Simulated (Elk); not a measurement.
**Deep levels in EuCd**

```yaml
crystal:
  lattice:
    - [3.91685, 0.00000, 0.00000]
    - [0.00000, 3.91685, 0.00000]
    - [0.00000, 0.00000, 3.91685]
  atoms:
    - { symbol: Eu, position: [0.50000, 0.50000, 0.50000] }
    - { symbol: Cd, position: [0.00000, 0.00000, 0.00000] }
```

Atom numbers follow the list: Eu1, Cd2.

Structure from Materials Project entry mp-580236 (possibly hypothetical), not relaxed further.

Where the f shell is localised, expect the real compound to differ from this run without U.

Runs of this kind can end on a higher state of the open shell or of the magnetic order, so this needn't be the ground state of the method.

The calculation used Elk 11.2.3 with local patches, DFT, PBE, all-electron APW+lo, Dirac cores, scalar-relativistic bands.

Numerical set-up: a Γ-centred 9×9×9 k mesh, Fermi–Dirac smearing of 0.0816 eV, R·Kmax = 8 on the mean sphere radius, lmax = 10, spin-polarised from start moments Eu1 up, ending with a cell moment of 7.16 μB; no run of a second program bears this one out, and levels, gaps and moments can depend on Elk's basis and start.

Levels are Kohn–Sham eigenvalues in eV below the Fermi level. Cores are solved by the Dirac equation on point nuclei, without Breit or QED terms; the bands are scalar-relativistic. These are initial-state values: measured binding energies are usually larger (except deep s levels of the heaviest atoms), while splittings and shifts carry over better.

Eu1 (sphere radius 2.80 bohr, 61.08 e inside): 1s 48318.0, 2s 7927.0, 2p1/2 7519.5, 2p3/2 6871.5, 3s 1741.14, 3p1/2 1565.32, 3p3/2 1433.20, 3d3/2 1129.21, 3d5/2 1100.47, 4s 342.16, 4p1/2 274.25, 4p3/2 245.08, 4d3/2 133.34, 4d5/2 128.10

**Question.** List the core levels of Cd2.

**Answer.** 1s 26507.0, 2s 3931.7, 2p1/2 3659.9, 2p3/2 3467.5, 3s 730.33, 3p1/2 621.44, 3p3/2 587.06, 3d3/2 394.42, 3d5/2 387.43, 4s 102.67.

**Question.** What are the spin–orbit splittings of the core shells of Eu1?

**Answer.** 2p 648.0 eV, 3p 132.1 eV, 3d 28.7 eV, 4p 29.2 eV, 4d 5.2 eV.

Timing: the Elk run behind this (2 atoms in its input) took 2.2 min of wall time on one thread (processor not recorded).
